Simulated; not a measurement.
# MgGeP2 (I-42d): band structure with r2SCAN

Aim: the band structure of MgGeP2 with r2SCAN.

Program: an electronic-structure code. These are calculated values, not measurements. Logs are shortened: lines on timing, memory, paths and dates and some standing lists are left out, and cuts for length are marked.

## Step 1: Starting point

It takes space group I-42d (No. 122, tetragonal). The conventional cell has a = 5.759 Å, b = 5.759 Å, c = 10.624 Å, α = 90.00°, β = 90.00°, γ = 90.00°. Around Ge (site symmetry -4) lie 4 P at 2.33 Å. P (site symmetry 2) is surrounded by 2 Ge at 2.33 Å and 2 Mg at 2.54 Å. Mg (site symmetry -4) is surrounded by 4 P at 2.54 Å.

The cell comes from a database or a generator and needn't be the stable form of this composition.

## Step 2: Band structure, r2SCAN

Contents of input.yaml:

```yaml
crystal:
  lattice:
    - [-2.8796417686, 2.8796417686, 5.3120331278]
    - [2.8796417686, -2.8796417686, 5.3120331278]
    - [2.8796417686, 2.8796417686, -5.3120331278]
  atoms:
    - { symbol: Ge, position: [0.75, 0.25, 0.5] }
    - { symbol: Ge, position: [0.0, 0.0, 0.0] }
    - { symbol: P, position: [0.65543686, 0.125, 0.03043686] }
    - { symbol: P, position: [0.09456314, 0.625, 0.96956314] }
    - { symbol: P, position: [0.375, 0.34456314, 0.46956314] }
    - { symbol: P, position: [0.875, 0.90543686, 0.53043686] }
    - { symbol: Mg, position: [0.25, 0.75, 0.5] }
    - { symbol: Mg, position: [0.5, 0.5, 0.0] }
hamiltonian:
  xc: r2scan
  pseudopotentials: { kind: paw }
kpoints:
  mp_grid: { grid: [5, 5, 5] }
  band_path:
    path:
      - [[0.0, 0.0, 0.0], [0.0, 0.0, 0.5], [-0.1469350426, 0.1469350426, 0.5], [-0.3234675213, 0.3234675213, 0.3234675213], [0.0, 0.0, 0.0], [0.5, 0.5, -0.5], [0.3234675213, 0.6765324787, -0.3234675213], [0.0, 0.5, 0.0], [0.25, 0.25, 0.25], [0.5, 0.5, -0.1469350426], [0.5, 0.5, -0.5]]
      - [[0.0, 0.0, 0.5], [0.25, 0.25, 0.25]]
    npoints: 10
scf:
  occupations: { method: fermi_dirac, width: 0.05 }
  n_extra_bands: 20
output:
  forces: true
  stress: true
  eigenvalues: true
  fatbands: true
```

Potentials or basis: built-in PAW.

Started as:

```bash
$ dft run input.yaml --threads 4 --pin off --max-ram 11264MiB --backend cpu --events-out ev --progress --plain --runs-dir out
```

Log:

```text
Warning: RAYON_NUM_THREADS=4 ignored (pool sized by the plan → 4); use --threads N
scf.n_extra_bands = 20 over 34 filled bands (N_el = 68.0): the run solves 54 bands
Engine: dft, aarch64-unknown-linux-gnu
Pseudopotentials: kind: paw
Pseudopotential: Ge, paw, valence charge 14, recommended cutoff 500 eV (meta_gga), Ge.paw
Pseudopotential: P, paw, valence charge 5, recommended cutoff 500 eV (meta_gga), P.paw
Pseudopotential: Mg, paw, valence charge 10, recommended cutoff 500 eV (meta_gga), Mg.paw
Functional definition: r2SCAN
  parameter k0 = 0.174
  parameter k1 = 0.065
  parameter a1 = 4.9479
  exchange = r2scan_x(k0 = k0, k1 = k1, a1 = a1)
  correlation = r2scan_c
Crystal: 8 atoms, lattice volume = 176.197 Å³
Basis set: ecut = 500 eV, 4475 PW (Γ), exchange–correlation on 200×200×200 points (64 copies of the dense FFT grid, shifted against one another)
Bands: 54, of which v1, the nominal top of the filled ones, is band 34 counted from 1 (33 counted from 0)
Symmetry: 8 space group operations
Space group: I-42d (ITA 122), of the structure as read, at distance tolerance 5.6e-5 Å
k-points: 18 of 125 (time reversal used)
Non-local potential: Ge, projectors of the file, l = 0: 2, l = 1: 2, l = 2: 3, l = 3: 1
Non-local potential: P, projectors of the file, l = 0: 2, l = 1: 2, l = 2: 2
Non-local potential: Mg, projectors of the file, l = 0: 3, l = 1: 2, l = 2: 1
PAW form: soft (Blöchl's): semilocal exchange-correlation on the pseudo side does not see the compensation charge
PAW frozen core: Ge, regenerated for the run's functional (the file was generated under x = pbe(κ = 0.804, μ = 0.2195149727645171), c = pbe(β = 0.06672455060314922))
PAW frozen core: P, regenerated for the run's functional (the file was generated under x = pbe(κ = 0.804, μ = 0.2195149727645171), c = pbe(β = 0.06672455060314922))
PAW frozen core: Mg, regenerated for the run's functional (the file was generated under x = pbe(κ = 0.804, μ = 0.2195149727645171), c = pbe(β = 0.06672455060314922))
PAW one-centre angular grid: Ge, 590 points (default); XC on 160 Gauss nodes
PAW one-centre angular grid: P, 302 points (default); XC on 160 Gauss nodes
PAW one-centre angular grid: Mg, 302 points (default); XC on 224 Gauss nodes
Initial density: superposition of atomic densities (neutral atoms: chi_scale 0, normalization atom), corrected by the library's trained network
Initial wavefunctions: pseudopotential atomic-orbital guess
Functional: x = r2scan, c = r2scan; τ floored in thin density (d = 2e-4 eV/Å³)
SCF iter   1: F=—  HF=-15498.421784 eV  |F-HF|=—  |Δ(HF+E_count)|=         —  Δρ=5.59e-3  dr2=2.25e-2  dr2_τ=2.82e-2  ethr=1.77e-3  ⟨swp⟩=7.0  Hψ=4843  notcnv=0  defer=121
preconditioner: auto → Resta (q_TF=auto, 2.328 Å⁻¹)  ε∞=2.9  [insulator: Δε(μ)=1.703 eV  Ē_g=11.468 eV  σ=0.050 eV  W_gap=1.00  n_scr=34 (ndim 8)  ℏωp=15.8 eV  f_vac=0.003  D(μ)=0.00/eV (n_scr^D=0)  ε∞_Penn≈2.9]
SCF iter   2: F=—  HF=-15498.493543 eV  |F-HF|=—  |Δ(HF+E_count)|=   7.18e-2  Δρ=2.39e-3  dr2=5.56e-3  dr2_τ=1.57e-4  ethr=3.31e-5  ⟨swp⟩=2.6  Hψ=1914  notcnv=0  defer=235
SCF iter   3: F=—  HF=-15498.494531 eV  |F-HF|=—  |Δ(HF+E_count)|=   9.87e-4  Δρ=1.16e-3  dr2=1.52e-3  dr2_τ=2.43e-5  ethr=8.18e-6  ⟨swp⟩=2.4  Hψ=1360  notcnv=0  defer=235
SCF iter   4: F=—  HF=-15498.494863 eV  |F-HF|=—  |Δ(HF+E_count)|=   3.32e-4  Δρ=2.07e-4  dr2=7.91e-5  dr2_τ=2.02e-6  ethr=2.23e-6  ⟨swp⟩=2.3  Hψ=1219  notcnv=0  defer=235
SCF iter   5: F=—  HF=-15498.494842 eV  |F-HF|=—  |Δ(HF+E_count)|=   2.09e-5  Δρ=4.11e-5  dr2=3.10e-6  dr2_τ=2.11e-7  ethr=1.16e-7  ⟨swp⟩=2.1  Hψ=1176  notcnv=0  defer=235
SCF iter   6: F=—  HF=-15498.494844 eV  |F-HF|=—  |Δ(HF+E_count)|=   1.83e-6  Δρ=1.04e-5  dr2=1.69e-7  dr2_τ=1.09e-8  ethr=4.57e-9  ⟨swp⟩=2.9  Hψ=1593  notcnv=0  defer=235
SCF iter   7: F=-15498.494844 eV  HF=-15498.494844 eV  |F-HF|=4.17e-9  |Δ(HF+E_count)|=   5.06e-8  Δρ=2.14e-6  dr2=1.12e-8  dr2_τ=2.47e-10  ethr=1.47e-10  ⟨swp⟩=12.7  Hψ=5529  notcnv=0
SCF 1 converged in 7 iterations: F = -15498.494844 eV  dr2 = 1.12e-8
NSCF: frozen V_eff on 112 k-points
SCF converged after 7 iterations
Free energy (F): -15498.494844 eV
Harris-Foulkes:  -15498.494844 eV  (|F-HF|=4.17e-9)
Internal energy: -15498.494844 eV  (E = F + TS)
E sigma→0 (E₀):  -15498.494844 eV
Fermi energy:    6.418255 eV
--- Per-component energies (eV) ---
  E_band       = -1108.540360
  E_kinetic    = 652.469683
  E_local      = -9164.027208  (includes V_loc(G=0)·N_el)
  E_nonlocal   = 1167.912998
  E_hartree    = 3728.998711
  E_xc         = -426.175353
  E_vxc        = -474.560744  (∫ρ·V_xc dr)
  E_paw        = -6966.155545  (= ΣΔE_a)
  E_vpaw       = -772.551497  (= ΣTr[D̂ρ^β])
  E_aug_tail   = 0.000029  (compensation charges beyond the density's cutoff)
  E_vtau       = 24.221151  (kinetic-family band-sum trace: ∫τ·v_τ [+ j·A + Jᵃ·Aᵃ] dr)
  E_ewald      = -4488.930842
  E_core_change = -2.587316  (= ΣΔE_core)
  E_smearing   = -0.000000  (= −TS)
  E_closure    = -0.000000  (closes the sum)
  Σ components = -15498.494844   (vs F -15498.494844, Δ=0.00e0)
--- Forces (eV/Å), atoms counted from 1 ---
  atom   1  Ge    -0.00000000     0.00000000    -0.00000000
  atom   2  Ge    -0.00000000    -0.00000000    -0.00000000
  atom   3  P      0.00000000    -0.00655172     0.00000000
  atom   4  P     -0.00000000     0.00655172     0.00000000
  atom   5  P      0.00655172     0.00000000     0.00000000
  atom   6  P     -0.00655172    -0.00000000     0.00000000
  atom   7  Mg     0.00000000    -0.00000000     0.00000000
  atom   8  Mg     0.00000000     0.00000000     0.00000000
  max |Σ_I F_I| component: 1.65e-17 eV/Å
--- Stress (GPa, compression-positive) ---
        0.133558      -0.000000       0.000000
       -0.000000       0.133558       0.000000
        0.000000      -0.000000       0.060303
  P = ⅓ Tr σ = 0.1091 GPa (1.091 kbar)
--- Band table (eV; the first three rows and the last of 18) ---
  k-point 0: bands = ["-72.1454", "-72.1453", "-37.2760", "-37.2746", "-37.2346", "-37.2346", "-37.2339", "-37.2339", "-19.5439", "-19.5433", "-19.5433", "-19.5376", "-19.5329", "-19.5329", "-19.5041", "-19.5006", "-19.5001", "-19.4970", "-7.4206", "-4.2896", "-4.2896", "-4.1803", "-3.7089", "-0.0531", "1.4838", "1.4838", "1.8054", "2.3244", "2.6342", "3.6726", "3.6726", "5.3546", "5.3546", "5.5708", "7.3102", "7.8628", "8.0814", "9.5390", "9.5390", "9.6806", "10.8625", "10.8625", "11.0687", "12.0067", "12.5817", "13.2910", "13.2910", "13.4383", "14.1354", "15.5136", "16.1853", "16.1853", "16.5166", "16.6723"]
  k-point 1: bands = ["-72.1454", "-72.1453", "-37.2759", "-37.2747", "-37.2346", "-37.2345", "-37.2340", "-37.2340", "-19.5440", "-19.5431", "-19.5421", "-19.5375", "-19.5338", "-19.5336", "-19.5036", "-19.5008", "-19.4997", "-19.4972", "-7.2056", "-5.0487", "-4.4619", "-4.2452", "-2.9034", "-0.3684", "1.4164", "1.8149", "1.9696", "2.4145", "3.1209", "3.6732", "3.7963", "4.3950", "4.9202", "5.2328", "7.8215", "8.2529", "9.0988", "9.5973", "9.8179", "9.9694", "10.8319", "10.9794", "11.3357", "11.8983", "12.6713", "12.9179", "13.5093", "13.5145", "13.9117", "14.2761", "14.5561", "14.9184", "15.2852", "15.6595"]
  k-point 2: bands = ["-72.1453", "-72.1453", "-37.2755", "-37.2751", "-37.2344", "-37.2344", "-37.2341", "-37.2341", "-19.5436", "-19.5431", "-19.5396", "-19.5375", "-19.5358", "-19.5352", "-19.5025", "-19.5015", "-19.4989", "-19.4980", "-6.6357", "-5.8911", "-4.6292", "-4.4806", "-1.9120", "-1.0502", "1.3033", "1.6833", "1.9123", "2.8855", "3.4470", "4.1000", "4.3307", "4.3431", "4.9278", "5.0744", "7.8139", "7.8685", "9.3122", "9.7358", "9.8922", "10.0157", "10.2427", "11.2457", "11.8506", "11.9432", "12.0380", "12.5779", "13.1244", "13.2637", "13.3126", "14.1879", "14.3334", "14.4463", "15.2178", "15.8506"]
  k-point 17: bands = ["-72.1453", "-72.1453", "-37.2754", "-37.2752", "-37.2347", "-37.2347", "-37.2338", "-37.2338", "-19.5446", "-19.5441", "-19.5407", "-19.5404", "-19.5325", "-19.5316", "-19.5032", "-19.5029", "-19.4978", "-19.4976", "-6.5005", "-6.3453", "-4.5600", "-4.3306", "-1.4536", "-0.9536", "1.9484", "2.0294", "2.3174", "2.8331", "2.9990", "3.5534", "3.5913", "4.2618", "4.5092", "4.9601", "7.3507", "7.9294", "8.1538", "8.4085", "9.7927", "9.8286", "10.7376", "10.8185", "11.4947", "11.5371", "12.2621", "12.4375", "14.1888", "14.3815", "14.6217", "14.9016", "14.9740", "15.5573", "15.8582", "16.4637"]
```

It took 46 s on 4 threads of Arm Neoverse V2, shared host; peak memory 1.3 GiB.

Results:

* Free energy: -15498.4948 eV
* Pressure: 0.1 GPa
* Largest force: 0.007 eV/Å
* Band gap on the k mesh: 1.74 eV, direct
* Band gap along the path: 1.74 eV, direct

Forces on the atoms (eV/Å):
```
Ge   0.000  0.000  0.000
Ge   0.000  0.000  0.000
P    0.000 -0.007  0.000
P    0.000  0.007  0.000
P    0.007  0.000  0.000
P   -0.007  0.000  0.000
Mg   0.000  0.000  0.000
Mg   0.000  0.000  0.000
```

Levels at the corners of the path, in eV from the valence-band top:
| point | band 32 | band 33 | band 34 | band 35 | band 36 | band 37 |
| --- | --- | --- | --- | --- | --- | --- |
| Γ | -0.22 | -0.22 | 0.00 | 1.74 | 2.29 | 2.51 |
| X | -0.96 | -0.50 | -0.50 | 2.03 | 2.03 | 3.84 |
| Y | -1.06 | -0.65 | -0.65 | 2.34 | 2.34 | 3.94 |
| S | -1.40 | -0.89 | -0.40 | 1.99 | 2.96 | 3.05 |
| Γ | -0.22 | -0.22 | 0.00 | 1.74 | 2.29 | 2.51 |
| Z | -1.88 | -0.80 | -0.80 | 1.83 | 1.83 | 2.22 |
| S1 | -1.40 | -0.89 | -0.40 | 1.99 | 2.96 | 3.05 |
| N | -1.19 | -0.96 | -0.62 | 2.86 | 2.87 | 3.62 |
| P | -0.86 | -0.84 | -0.84 | 2.34 | 2.34 | 3.66 |
| Y1 | -1.06 | -0.65 | -0.65 | 2.34 | 2.34 | 3.94 |
| Z | -1.88 | -0.80 | -0.80 | 1.83 | 1.83 | 2.22 |
| X | -0.96 | -0.50 | -0.50 | 2.03 | 2.03 | 3.84 |
| P | -0.86 | -0.84 | -0.84 | 2.34 | 2.34 | 3.66 |

Caveat: the PAW data sets come from PBE, with cores solved anew for the run's functional, which leaves a small shift of forces and pressure. r2SCAN opens gaps a little over a GGA but as a rule still falls short of measured ones.
